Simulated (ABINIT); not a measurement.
Runs of ABINIT 10.8.3 (patched build) on Ti. Symmetry: P6_3/mmc, No. 194, hexagonal system. The conventional cell has a = 2.950 Å, b = 2.950 Å, c = 4.680 Å, α = 90.00°, β = 90.00°, γ = 120.00°. Ti (site symmetry -6m2) is surrounded by 12 Ti at 2.89 to 2.95 Å. 

```tsv
task	level	potentials or basis	cell	k mesh	cutoff (eV)	fine-grid cutoff	cell freedom (optcell)	cutoff smearing ecutsm (Ha)	optimiser (ionmov)	force stop (Ha/bohr)	mesh quality	gap on the mesh (eV)	pressure (GPa)	relaxed volume (Å³/atom)
single point	PBE	JTH PAW PBE v2.0	as given	4 × 4 × 2	408	816.342 eV	-	-	-	-	coarse	none	-1.1	-
relaxation of cell and atoms	revPBE+D3	JTH PAW PBE v2.0	relaxed	10 × 10 × 6	408	816.342 eV	1	0.5	22	0.0005	not flagged	none	0.0	16.33
relaxation of cell and atoms	HCTH407	JTH PAW PBE v2.0	relaxed	10 × 10 × 6	408	816.342 eV	2	0.5	2	0.0001	not flagged	none	0.0	(a)
relaxation of cell and atoms	revPBE+D3(BJ)	JTH PAW PBE v2.0	relaxed to 10 GPa	10 × 10 × 6	408	816.342 eV	2	0.5	2	0.0005	not flagged	none	10.0	-
band structure	revPBE	JTH PAW PBE v2.0	as given	10 × 10 × 6	408	816.342 eV	-	-	-	-	not flagged	none	1.0	-
relaxation of cell and atoms	PBE+D2	JTH PAW PBE v2.0	relaxed	10 × 10 × 6	408	816.342 eV	2	0.5	22	0.0002	not flagged	none	0.0	17.69
single point	LDA	JTH PAW LDA v2.0	as given	8 × 8 × 5	408	816.342 eV	-	-	-	-	not flagged	none	(b)	-
relaxation of cell and atoms	LDA	JTH PAW LDA v2.0	relaxed to 20 GPa	10 × 10 × 6	408	816.342 eV	2	0.5	2	0.0005	not flagged	none	20.1	-
band structure	RPBE	JTH PAW PBE v2.0	as given	10 × 10 × 6	408	816.342 eV	-	-	-	-	not flagged	none	1.8	-
```

Alike in all rows: no spin polarisation; smearing fermi-dirac 0.05 eV.

Question: Fill in the values left out.

Answer: (a) 17.19; (b) -9.5.

Caveats: some runs use coarse meshes; the PAW data sets were made with another functional, which shifts forces and pressure a little (some runs); pairwise dispersion overbinds metals, which lowers pressure and volume (some runs); the volume moved by over 15 % (some runs).

A gap of «none» marks a metal or a gap under the smearing width.

Time and hardware: 9 timed runs behind this (inputs of 2 atoms) took 5.5 s to 5.4 min of wall time each (median 79 s), on one thread of Arm Neoverse V1. Of these: PBE single point, 5.5 s; RPBE band structure, 32 s; revPBE band structure, 35 s; revPBE+D3 cell relaxation, 85 s; revPBE+D3(BJ) cell relaxation, 1.8 min; HCTH407 cell relaxation, 5.4 min. Launch command: `abinit run.abi > log 2>&1`. Each time covers all that its run computed. The hosts were shared, so the times are rough.
